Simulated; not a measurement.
**Two-dimensional strain map in YN**

Method: DFT r2SCAN, scalar-relativistic, plane waves, PAW. Cutoff 500 eV, Γ-centred 10×10×10 k-points, Gaussian smearing of 0.05 eV. No spin polarisation. Energies are free energies at this smearing, counted from the undisturbed cell; pressure is positive in compression.

Zero of the scan (as given, not relaxed at this level; it stands at -1.9 GPa; this zinc-blende form isn't the usual structure):

```xyz
2
Lattice="0.0000 2.6480 2.6480 2.6480 0.0000 2.6480 2.6480 2.6480 0.0000" Properties=species:S:1:pos:R:3 pbc="T T T"
Y     0.0000    0.0000    0.0000
N     3.9720    3.9720    3.9720
```

The cell is strained by p along both x and y and by q along z, fractional coordinates fixed. Points are written (p, q).

Energy above the undisturbed cell in meV/atom (a dash: not computed):

| p \ q | -0.080 | -0.040 | 0.000 | 0.080 |
| --- | --- | --- | --- | --- |
| -0.080 | 421.1 | 274.1 | 168.2 | 79.3 |
| 0.000 | 31.7 | – | 0.0 | ? |
| 0.080 | ? | – | 186.1 | 352.7 |

(1) Fill in the withheld energies.

Answers

(1) (0.000, 0.080): 67.4; (0.080, -0.080): 76.1.

Cost: 10 of the runs behind this (r2SCAN single point; inputs of 2 atoms) took 2.1 to 4.3 s of wall time each (median 3.8 s), on one thread (processor not recorded). Launch command: `dft run input.yaml --threads 1 --pin off --max-ram 1228MiB --backend cpu --events-out ev --progress --plain --runs-dir out`. The program was a development build.
